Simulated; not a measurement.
Input for the program (plane-wave DFT, PAW):

```yaml
crystal:
  lattice:
    - [3.68016337, -5.43765988, -0.00287248]
    - [3.68016337, 5.43765988, 0.00287248]
    - [0.0, 0.00435084, 8.15255379]
  atoms:
    - { symbol: K, position: [0.4951556589, -0.0044891261, 0.252373584] }
    - { symbol: K, position: [0.001191139, 0.5015687999, 0.7495175587] }
    - { symbol: K, position: [0.0044891261, 0.5048443411, 0.252373584] }
    - { symbol: K, position: [0.4984312001, -0.001191139, 0.7495175587] }
    - { symbol: K, position: [0.000732876, -0.000732876, -0.0037822854] }
basis:
  ecutwfc: 420
kpoints:
  mp_grid: { grid: [6, 6, 4] }
hamiltonian:
  xc: pbe
scf:
  occupations: { method: gaussian, width: 0.1 }
output:
  forces: true
  stress: true
  eigenvalues: true
  populations: true
```

It can be run as
```bash
dft run input.yaml --threads 1 --pin off --backend cpu --events-out ev --progress --plain --runs-dir out  # memory cap (--max-ram) not shown
```

Level of theory: DFT PBE, scalar-relativistic, plane waves, PAW.

Abridged output:

```
Pseudopotentials: kind: paw
Pseudopotential: K, paw, valence charge 9, recommended cutoff 420 eV (normal)
Functional definition: PBE
Crystal: 5 atoms, lattice volume = 326.289 Å³
Basis set: ecut = 420 eV, 6373 PW (Γ), exchange–correlation on 90×90×120 points (8 copies of the dense FFT grid, shifted against one another)
Bands: 28, of which v1, the nominal top of the filled ones, is band 23 counted from 1 (22 counted from 0)
Symmetry: 2 space group operations
Space group: Cm (ITA 8), of the structure as read, at distance tolerance 6.9e-5 Å
k-points: 47 of 144 (time reversal used)
Initial density: superposition of atomic densities (neutral atoms: chi_scale 0, normalization atom), corrected by the library's trained network
Initial wavefunctions: pseudopotential atomic-orbital guess
Functional: x = pbe(κ = 0.804, μ = 0.21951497), c = pbe(β = 0.06672455)
SCF iter   1: F=—  HF=-7687.399089 eV  |F-HF|=—  |Δ(HF+E_count)|=         —  Δρ=9.07e-4  dr2=1.13e-2  ethr=1.77e-3  ⟨swp⟩=7.6  Hψ=6488  notcnv=0
SCF iter   2: F=—  HF=-7687.399510 eV  |F-HF|=—  |Δ(HF+E_count)|=   4.21e-4  Δρ=6.12e-4  dr2=5.95e-3  ethr=2.52e-5  ⟨swp⟩=1.7  Hψ=1742  notcnv=0
SCF iter   3: F=—  HF=-7687.399292 eV  |F-HF|=—  |Δ(HF+E_count)|=   2.18e-4  Δρ=2.64e-4  dr2=1.41e-3  ethr=1.32e-5  ⟨swp⟩=1.3  Hψ=1311  notcnv=0
SCF iter   4: F=—  HF=-7687.399110 eV  |F-HF|=—  |Δ(HF+E_count)|=   1.82e-4  Δρ=9.90e-5  dr2=7.83e-5  ethr=3.14e-6  ⟨swp⟩=2.0  Hψ=1401  notcnv=0
SCF iter   5: F=—  HF=-7687.399062 eV  |F-HF|=—  |Δ(HF+E_count)|=   4.80e-5  Δρ=3.29e-5  dr2=2.60e-5  ethr=1.74e-7  ⟨swp⟩=2.0  Hψ=1417  notcnv=0
SCF iter   6: F=—  HF=-7687.399061 eV  |F-HF|=—  |Δ(HF+E_count)|=   8.78e-7  Δρ=1.55e-5  dr2=7.04e-6  ethr=5.78e-8  ⟨swp⟩=1.9  Hψ=1353  notcnv=0
SCF iter   7: F=—  HF=-7687.399060 eV  |F-HF|=—  |Δ(HF+E_count)|=   6.82e-7  Δρ=6.03e-6  dr2=4.51e-7  ethr=1.57e-8  ⟨swp⟩=1.9  Hψ=1381  notcnv=0
SCF iter   8: F=-7687.399060 eV  HF=-7687.399060 eV  |F-HF|=1.58e-9  |Δ(HF+E_count)|=   1.53e-8  Δρ=2.12e-6  dr2=3.61e-8  ethr=2.22e-10  ⟨swp⟩=10.2  Hψ=6151  notcnv=0
SCF 1 converged in 8 iterations: F = -7687.399060 eV  dr2 = 3.61e-8
SCF converged after 8 iterations
Free energy (F): -7687.399060 eV
Harris-Foulkes:  -7687.399060 eV  (|F-HF|=1.58e-9)
Internal energy: -7687.380007 eV  (E = F + TS)
E sigma→0 (E₀):  -7687.389534 eV
Entropy (-TS):   -0.019053 eV (-3.811 meV/atom)
Fermi energy:    2.370625 eV
--- Per-component energies (eV) ---
  E_band       = -699.311563
  E_kinetic    = 1264.359576
  E_local      = -3916.860938  (includes V_loc(G=0)·N_el)
  E_nonlocal   = 66.324372
  E_hartree    = 1424.712538
  E_xc         = -670.305537
  E_vxc        = -817.262001  (∫ρ·V_xc dr)
  E_paw        = -3909.848318  (= ΣΔE_a)
  E_vpaw       = -145.297386  (= ΣTr[D̂ρ^β])
  E_aug_tail   = -0.000016  (compensation charges beyond the density's cutoff)
  E_ewald      = -1945.761684
  E_smearing   = -0.019053  (= −TS)
--- Forces (eV/Å), atoms counted from 1 ---
  atom   1  K      0.09121439    -0.01788821     0.24526556
  atom   2  K     -0.03262199    -0.00731993    -0.25729787
  atom   3  K     -0.09121439    -0.01788821     0.24526556
  atom   4  K      0.03262199    -0.00731993    -0.25729787
  atom   5  K      0.00000000     0.05041629     0.02406543
--- Stress (GPa, compression-positive) ---
        2.623394       0.000000       0.000000
        0.000000       0.924948      -0.019879
        0.000000      -0.019879       1.552712
  P = ⅓ Tr σ = 1.7004 GPa (17.004 kbar)
--- Band table (eV; the first three rows and the last of 47) ---
  k-point 0: bands = ["-30.0669", "-30.0495", "-30.0305", "-30.0232", "-30.0197", "-13.7967", "-13.7358", "-13.6203", "-13.6114", "-13.6036", "-13.5688", "-13.5649", "-13.5239", "-13.4929", "-13.4501", "-13.4419", "-13.4368", "-13.4351", "-13.4048", "-13.3978", "-0.0284", "2.3460", "2.4310", "3.3048", "3.5990", "3.6486", "3.7817", "4.0693"]
  k-point 1: bands = ["-30.0655", "-30.0513", "-30.0297", "-30.0227", "-30.0206", "-13.7928", "-13.7408", "-13.6109", "-13.6032", "-13.6020", "-13.5606", "-13.5497", "-13.5279", "-13.4967", "-13.4700", "-13.4549", "-13.4398", "-13.4343", "-13.4056", "-13.3973", "0.1322", "1.4433", "3.3208", "3.4815", "3.6831", "3.7641", "3.9126", "4.0373"]
  k-point 2: bands = ["-30.0637", "-30.0535", "-30.0286", "-30.0223", "-30.0217", "-13.7880", "-13.7465", "-13.6070", "-13.6004", "-13.5895", "-13.5440", "-13.5323", "-13.5066", "-13.5017", "-13.5007", "-13.4983", "-13.4377", "-13.4319", "-13.4064", "-13.3968", "0.4631", "0.8416", "3.6316", "3.7224", "3.8732", "3.9206", "3.9975", "4.0071"]
  k-point 46: bands = ["-30.0575", "-30.0512", "-30.0306", "-30.0287", "-30.0218", "-13.7722", "-13.7469", "-13.6454", "-13.6124", "-13.5776", "-13.5471", "-13.5398", "-13.5051", "-13.4997", "-13.4894", "-13.4530", "-13.4487", "-13.4452", "-13.4084", "-13.4011", "1.6865", "1.8552", "1.9524", "2.3521", "2.8546", "3.3233", "3.3933", "3.5390"]
--- Löwdin populations: 5 sites ---
  site symbol q [e]
     0      K      8.9405
     1      K      8.9403
     2      K      8.9405
     3      K      8.9403
     4      K      8.9530
  spilling = 0.006341 (of n_electrons = 45.000000)
```

Self-consistency was reached.

Cost: the PBE single point behind this (5 atoms in its input) needed 44 s of wall time on one thread (processor not recorded). The program was a development build.
